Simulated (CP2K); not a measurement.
Crystal: Co.

```
Co
1.0
     2.47200    0.00000    0.00000
    -1.23600    2.14081    0.00000
     0.00000    0.00000    4.02114
Co
2
Direct
  0.66667 0.33333 0.75000
  0.33333 0.66667 0.25000
```

```yaml
Program: CP2K 2026.2
Task: single point
Functional: PBEsol
Potentials_or_basis: POTENTIAL_UZH Co GTH-PBE-q17; TZVP-MOLOPT-PBE-GTH basis
Density_cutoff: 11565 eV
k_mesh: 12 × 12 × 7
Occupations: fermi-dirac, width 0.05 eV
Spin: collinear spin, ferromagnetic start
Starting_moments: "[2.0, 2.0] μB"
```

On this cell: pressure -4.0 GPa; largest force under 0.003 eV/Å; net moment 3.32 μB per cell; site moments Co +1.66 μB.

The same run follows on a disturbed copy (atoms moved at random, drawn with an rms of 0.05 Å):

```
Co
1.0
     2.47200    0.00000    0.00000
    -1.23600    2.14081    0.00000
     0.00000    0.00000    4.02114
Co
2
Direct
  0.66485 0.31270 0.74273
  0.34334 0.65289 0.24011
```

Task: What changes?

Result: The energy moves by +0.4 meV/atom; pressure -3.9 GPa; largest force 0.084 eV/Å; net moment 3.32 μB per cell; site moments Co +1.66 μB.

Forces on the atoms (eV/Å):
```
Co   0.045  0.033 -0.058
Co  -0.046 -0.032  0.063
```

Stress tensor (GPa, compression positive):
```
-3.43 -0.45 -0.03
-0.45 -2.80 -0.02
-0.03 -0.02 -5.58
```

Caveats: the potentials were made for another functional, which shifts forces and pressure; the basis of atomic orbitals isn't converged, which shifts pressures, moduli and gaps.

Cost: of two timed runs behind this (PBEsol single point; inputs of 2 atoms), the shorter took 4.2 min of wall time and the longer 7.2 min, on one thread of Arm Neoverse V1. Launch command: `OMP_NUM_THREADS=1 cp2k.psmp -i co_scf.inp -o co_scf.out`. The hosts were shared, so the times are rough.
